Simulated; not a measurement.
Runs of the program on WO3. It takes space group Pm-3m (No. 221, cubic). Conventional cell: a = 3.806 Å, b = 3.806 Å, c = 3.806 Å, α = 90.00°, β = 90.00°, γ = 90.00°. W (site symmetry m-3m) is surrounded by 6 O at 1.90 Å. O (site symmetry 4/mmm) has 2 W at 1.90 Å as nearest neighbours. The cell comes from a database or a generator and needn't be the stable form of this composition.

```csv
task,level,cell,smearing,gap on the mesh (eV),pressure (GPa),relaxed volume (Å³/atom)
relaxation of cell and atoms,revPBE+D3(BJ),relaxed,fermi-dirac 0.05 eV,(c),0.0,13.93
relaxation of cell and atoms,PBE+D4,relaxed,fermi-dirac 0.05 eV,0.70,0.0,(a)
relaxation of cell and atoms,PBE+D3(BJ),relaxed,fermi-dirac 0.05 eV,0.70,0.0,(b)
relaxation of cell and atoms,BLYP,relaxed,fermi-dirac 0.05 eV,0.69,0.0,14.29
single point,PBE,as given,gaussian 0.017 eV,0.71,3.8,-
relaxation of cell and atoms,revPBE,relaxed,fermi-dirac 0.05 eV,0.70,0.0,14.16
single point,PBE,as given,gaussian 0.018 eV,0.71,3.8,-
Born charges and dielectric tensor,LDA,as given,fixed,0.59,-,-
```

Alike in all rows: potentials or basis built-in PAW; no spin polarisation; k mesh 7 × 7 × 7; cutoff (eV) 420.

**Question.** Fill in the values left out.

**Answer.** (a) 13.86; (b) 13.89; (c) 0.72.

Caveats: odd divisions of the mesh miss points on the zone boundary, where band edges often lie, so the gap on the mesh can be too wide; spin-orbit coupling is left out, which moves the levels of the heavy elements; the plane-wave basis is chosen anew once the cell has moved, so the energies of steps on either side of that aren't comparable (some runs); the PAW data sets come from PBE, with cores solved anew for the run's functional, which leaves a small shift of forces and pressure (some runs); the gap is small at this level, which inflates the dielectric constant (some runs).

A k mesh can miss the band edges, and the runs leave out spin-orbit coupling on W.

Timing: 8 timed runs behind this (inputs of 4 atoms) took 0.96 to 18 s of wall time each (median 7.1 s), on one thread of Intel Xeon at 2.3 GHz. For example: PBE single point (2 runs), 0.96 to 0.99 s each; PBE+D4 cell relaxation, 6.2 s; revPBE cell relaxation, 7.1 s; BLYP cell relaxation, 7.1 s; PBE+D3(BJ) cell relaxation, 7.2 s; revPBE+D3(BJ) cell relaxation, 7.3 s. Launch command: `dft run input.yaml --threads 1 --pin off --max-ram 3584MiB --backend cpu --events-out ev --progress --plain --runs-dir out`. Each time covers all that its run computed. The hosts were shared, so the times are rough. The program was a development build.
